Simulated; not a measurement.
# SrFeO3, perovskite type: two electronic states of one cell

An SCF can end in more than one state. Here SrFeO3, perovskite type, a known structure type filled with other elements, at an estimated volume, is run from each state found earlier: which lies lowest, and what else changes?

Program: an electronic-structure code. Level of theory: DFT, PBE, with U_eff = 1.65 eV on Fe d, plane waves, PAW. These are calculated values, not measurements.

## (1) Geometry

Symmetry: Pm-3m, No. 221, cubic system. Conventional cell: a = 3.840 Å, b = 3.840 Å, c = 3.840 Å, α = 90.00°, β = 90.00°, γ = 90.00°. Fe (site symmetry m-3m) is surrounded by 6 O at 1.92 Å. Around O (site symmetry 4/mmm) lie 2 Fe at 1.92 Å and 4 Sr at 2.72 Å. Around Sr (site symmetry m-3m) lie 12 O at 2.72 Å.

Coordinates:

```cif
data_structure
_symmetry_space_group_name_H-M 'P 1'
_symmetry_Int_Tables_number 1
_cell_length_a 3.8398
_cell_length_b 3.8398
_cell_length_c 7.6796
_cell_angle_alpha 90.000
_cell_angle_beta 90.000
_cell_angle_gamma 90.000
_cell_volume 113.23
loop_
_atom_site_label
_atom_site_type_symbol
_atom_site_fract_x
_atom_site_fract_y
_atom_site_fract_z
_atom_site_occupancy
Fe1 Fe 0.00000 0.00000 0.00000 1
Fe2 Fe 0.00000 0.00000 0.50000 1
O1 O 0.50000 0.00000 0.00000 1
O2 O 0.50000 0.00000 0.50000 1
O3 O 0.00000 0.50000 0.00000 1
O4 O 0.00000 0.50000 0.50000 1
O5 O 0.00000 0.00000 0.25000 1
O6 O 0.00000 0.00000 0.75000 1
Sr1 Sr 0.50000 0.50000 0.25000 1
Sr2 Sr 0.50000 0.50000 0.75000 1
```

The states: A, Fe1 up, Fe2 down (collinear spin); B, Fe1 up, Fe2 up (collinear spin). Each run reads its own saved solution as saved_state.

## (2) State A: the run

File input.yaml:

```yaml
crystal:
  lattice:
    - [3.83980297, 0.0, 0.0]
    - [0.0, 3.83980297, 0.0]
    - [0.0, 0.0, 7.67960593]
  atoms:
    - { symbol: Fe, position: [0.0, 0.0, 0.0], spin: 4.0 }
    - { symbol: Fe, position: [0.0, 0.0, 0.5], spin: -4.0 }
    - { symbol: O, position: [0.5, 0.0, 0.0] }
    - { symbol: O, position: [0.5, 0.0, 0.5] }
    - { symbol: O, position: [0.0, 0.5, 0.0] }
    - { symbol: O, position: [0.0, 0.5, 0.5] }
    - { symbol: O, position: [0.0, 0.0, 0.25] }
    - { symbol: O, position: [0.0, 0.0, 0.75] }
    - { symbol: Sr, position: [0.5, 0.5, 0.25] }
    - { symbol: Sr, position: [0.5, 0.5, 0.75] }
kpoints:
  mp_grid: { grid: [6, 6, 3], shift: [0, 0, 0] }
magnetization:
  spin_polarized: true
scf:
  occupations: { method: fermi_dirac }
  lower_state_search: "off"
  max_iter: 200
hamiltonian:
  pseudopotentials: { kind: paw }
  xc: pbe
  hubbard:
    sites: [{ species: Fe, l: d, u_eff: 1.65 }]
    projectors: all-electron-ortho-atomic
basis:
  ecutwfc: 420
  fft_grid_basis: typed
output:
  forces: true
  stress: true
  eigenvalues: true
  bader: true
  populations: true
  elf: true
  write_potential: true
  volumetric_format: npy
  dos:
    e_range: [-12, 8]
    de: 0.05
    projected: { site_lists: { Fe: [Fe], O: [O], Sr: [Sr] } }
  write_density: true
checkpoint:
  read: saved_state
```

Run with:

```bash
$ dft run input.yaml --threads 2 --pin off --max-ram 5120MiB --backend cpu --events-out ev --progress --plain --runs-dir out
```

## (4) State B: the run

input.yaml, as its differences from that of step 2:

```diff
@@ -7,3 +7,3 @@
     - { symbol: Fe, position: [0.0, 0.0, 0.0], spin: 4.0 }
-    - { symbol: Fe, position: [0.0, 0.0, 0.5], spin: -4.0 }
+    - { symbol: Fe, position: [0.0, 0.0, 0.5], spin: 4.0 }
     - { symbol: O, position: [0.5, 0.0, 0.0] }
@@ -16,4 +16,16 @@
     - { symbol: Sr, position: [0.5, 0.5, 0.75] }
+  symmetry: { detect: false, time_reversal: true }
 kpoints:
   mp_grid: { grid: [6, 6, 3], shift: [0, 0, 0] }
+  band_path:
+    path:
+      - [0.0, 0.0, 0.0]
+      - [0.0, 0.5, 0.0]
+      - [0.5, 0.5, 0.0]
+      - [0.0, 0.0, 0.0]
+      - [0.5, 0.5, 1.0]
+      - [0.0, 0.5, 0.0]
+      - [0.5, 0.5, 1.0]
+      - [0.5, 0.5, 0.0]
+    npoints: 10
 magnetization:
```

(Steps that only read results are left out.)

Q: Predict the outcome of this session. Wanted: for each run, free energy; largest site moment; size of the net moment; gap; pressure; largest force.

**Answer**, as computed:

| state | free energy (meV/atom) | largest site moment (μB) | size of the net moment (μB/cell) | gap (eV) | pressure (GPa) | largest force (eV/Å) | SCF cycles |
| --- | --- | --- | --- | --- | --- | --- | --- |
| A | 7.9 | 3.04 | 0.00 | metal | 3.6 | 0.00 | 11 |
| B | 0.0 | 3.08 | 7.74 | metal | 3.6 | 0.00 | 13 |

What this shows: State B lies lowest, 7.9 meV per atom under state A. Every run converged, so convergence alone does not show that a state is the lowest.

**Sources of the measured values.**

The Fe–O distance at room temperature is 1.9255 ± 0.0005 Å, an earlier diffraction result quoted in [1]; it is half the cubic cell edge. Thermal expansion and zero-point motion lengthen it slightly relative to a static calculation, by more than the quoted uncertainty. Infrared and Raman spectra of an oxygen-annealed crystal give no sign of a structural transition on cooling [3], so the cubic cell also serves for the magnetic ground state.

That state is an incommensurate helix with k = (0.129, 0.129, 0.129) at low temperature, from neutron diffraction on a stoichiometric crystal [1]. Iron neighbours along a cube edge are thus turned by roughly 46°, which a collinear cell cannot reproduce. The ordered moment is 2.960 ± 0.012 μB at 2 K [1]. A 14 nm film under 0.5% tensile strain on LSAT has q = 0.356 Å⁻¹ by resonant soft x-ray diffraction [5], against an earlier bulk value of 0.367 Å⁻¹ quoted there [5].

The Néel temperature is 133 ± 1 K from magnetic Bragg intensity [1], and 134 K in earlier work quoted in [2]. A susceptibility maximum at 1 T gives 130 K [3], and a power-law fit to the Mössbauer hyperfine field gives 126.9 K [3]. The criteria differ; the Mössbauer sample contained about 0.01 oxygen vacancies per formula unit [3].

Mössbauer spectra of fully oxygenated powder give a hyperfine field of 327 ± 1 kOe at 5 K [2]. The isomer shift relative to α-Fe is 0.154 ± 0.001 mm/s at 5 K and 0.059 ± 0.001 mm/s at 293 K [2]. The second-order Doppler effect accounts for most of this fall, so the 5 K value is the better match for a calculated electron density.

The three infrared-active modes lie at 172, 249 and 559 cm⁻¹ in a crystal at room temperature, by ellipsometry [3]. Reflectance of an 18 nm film on SrTiO₃ gives 214, 294 and 578 cm⁻¹ [4]. The film contains some brownmillerite and is doubtful as a test of the ideal crystal; the bulk set is preferable.

Sources

[1] "Neutron diffraction study of spin and charge ordering in SrFeO(3-delta)" (2012, arXiv:1207.0921)
[2] "Magnetic phase diagram of cubic perovskites SrMn_1-xFe_xO_3" (2003, arXiv:cond-mat/0302214)
[3] "Magnetoresistance Effects in SrFeO(3-x): Dependence on Phase Composition and Relation to Magnetic and Charge Order" (2005, arXiv:cond-mat/0512510)
[4] "Oxygen vacancy-induced structural evolution of SrFeO$_{3-x}$ epitaxial thin film from brownmillerite to perovskite" (2018, arXiv:1808.06076)
[5] "Itinerancy-dependent non-collinear spin textures in SrFeO3, CaFeO3, and CaFeO3/SrFeO3 heterostructures probed via resonant x-ray scattering" (2019, arXiv:1906.09998)

Timing: of two timed runs behind this (inputs of 10 atoms), the shorter needed 42 s of wall time and the longer 2.3 min, on 2 threads (processor not recorded). The program was a development build.
